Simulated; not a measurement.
## Notes on CsIO3

```
CELL_PARAMETERS angstrom
3.28976 1.89934 2.68523
-3.28976 1.89934 2.68523
0.00000 -3.79869 2.68523
ATOMIC_POSITIONS crystal
Cs 0.31190 0.31190 0.31190
I 0.80330 0.80330 0.80330
O 0.81170 0.39860 0.81170
O 0.81170 0.81170 0.39860
O 0.39860 0.81170 0.81170
```

Method: PBE, no spin polarisation; PAW, plane waves to 420 eV, 6×6×6 Γ-centred mesh, cold occupations (width 0.0878 eV), atoms fixed.

Problem. How is the charge shared?

Solution. Bader charges in e: Cs +0.86, I +2.40, O -1.08. In the mean I gives up most and O takes most.

Problem. Is the cell too large or too small?

Solution. The pressure is -2.0 GPa (compression positive), so with the atoms held at these fractions the cell would first shrink; the forces are large, so a full relaxation may end otherwise. The principal stresses -5.1, -0.4, -0.4 GPa differ, so its shape would change too.

Problem. Which atom feels the largest force, and which way?

Solution. The largest is on I2: 3.54 eV/Å, components (0.00, 0.00, -3.54). It makes 56° with the line to a nearest neighbour, O4 at 1.88 Å.

Problem. Metal or insulator? Give the gap.

Solution. The gap is 2.24 eV, direct at the points sampled.

Origin: a database entry at a rescaled volume. Caveats: no spin-orbit coupling, which can shift this gap by tenths of an eV; forces this large suggest misplaced atoms in the database entry; atoms or cell far from equilibrium.

Cost: the run behind this (5 atoms in its input) needed 45 s of wall time on one thread (processor not recorded). The program was a development build.
